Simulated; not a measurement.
How settings move the G0W0 gap of LiC (Immm)

LiC (Immm) from a database structure, relaxed with r2SCAN; one-shot G0W0 without spin-orbit coupling. The values are computed, spin-unpolarised, and not measurements.

Space group Immm (No. 71). a = 3.611 Å, b = 4.822 Å, c = 5.358 Å, α = 90.00°, β = 90.00°, γ = 90.00°
```csv
atom,site,symmetry,x,y,z
Li,4j,mm2,0.5000,0.0000,0.7387
C,4g,m2m,0.5000,0.3704,0.5000
```

Gaps are read over the mesh points alone. G0W0 values are finite-basis, finite-mesh values.
```
 start       potentials      frequency model      mesh  empty bands  screening cutoff (eV)  Kohn-Sham gap (eV)  G0W0 gap (eV)
r2SCAN              PAW  contour deformation     6×6×6          139                    120                3.79           5.75
r2SCAN              PAW  contour deformation     6×6×6          345                    220                3.79           5.86
r2SCAN              PAW  contour deformation     6×6×6          634                    300                3.79           5.90
 HSE06              PAW  contour deformation     6×6×6          345                    220                4.73           6.23
   PBE              PAW  contour deformation     6×6×6          345                    220                3.37           5.54
  PBE0              PAW  contour deformation     6×6×6          345                    220                5.47           6.47
r2SCAN              PAW     Godby-Needs pole     6×6×6          345                    220                3.79           5.82
r2SCAN              PAW  contour deformation  10×10×10           75                     80                3.77           5.64
r2SCAN  norm-conserving  contour deformation     6×6×6          345                    220                3.81           5.87
```

Over the mesh points the r2SCAN gap of 3.79 eV becomes a quasiparticle gap of 5.90 eV (k = (1/6, 1/6, 1/3) to T), a change of +2.11 eV. Renormalisation factors Z lie between 0.73 and 0.82.

Raising bands and cutoff together moves the gap by +0.11 eV (120 to 220 eV), then +0.04 eV (220 to 300 eV); the last step is still large, so the basis limit isn't reached. Starting from HSE06 (4.73 eV against r2SCAN's 3.79 eV) gives 6.23 eV, +0.37 eV from G0W0@r2SCAN at the same screening cutoff. Starting from PBE (3.37 eV against r2SCAN's 3.79 eV) gives 5.54 eV, -0.32 eV from G0W0@r2SCAN at the same screening cutoff. Starting from PBE0 (5.47 eV against r2SCAN's 3.79 eV) gives 6.47 eV, +0.61 eV from G0W0@r2SCAN at the same screening cutoff. The Godby-Needs plasmon pole differs from contour deformation by -0.04 eV. Norm-conserving potentials (wave cutoff 1200 eV against 500 eV) shift the quasiparticle gap by +0.01 eV and the r2SCAN gap by +0.02 eV. r2SCAN runs take a wave cutoff of 500 eV.

Coordinates of k points refer to the reciprocal vectors of the primitive cell of the runs.

Time and hardware: 9 timed runs behind this (inputs of 4 atoms) took 33 s to 8.8 min of wall time each (median 96 s), on one NVIDIA H100 GPU, with 2 threads of AMD EPYC 7R13 (Zen 3). The hosts were shared, so the times are rough. The program was a development build.
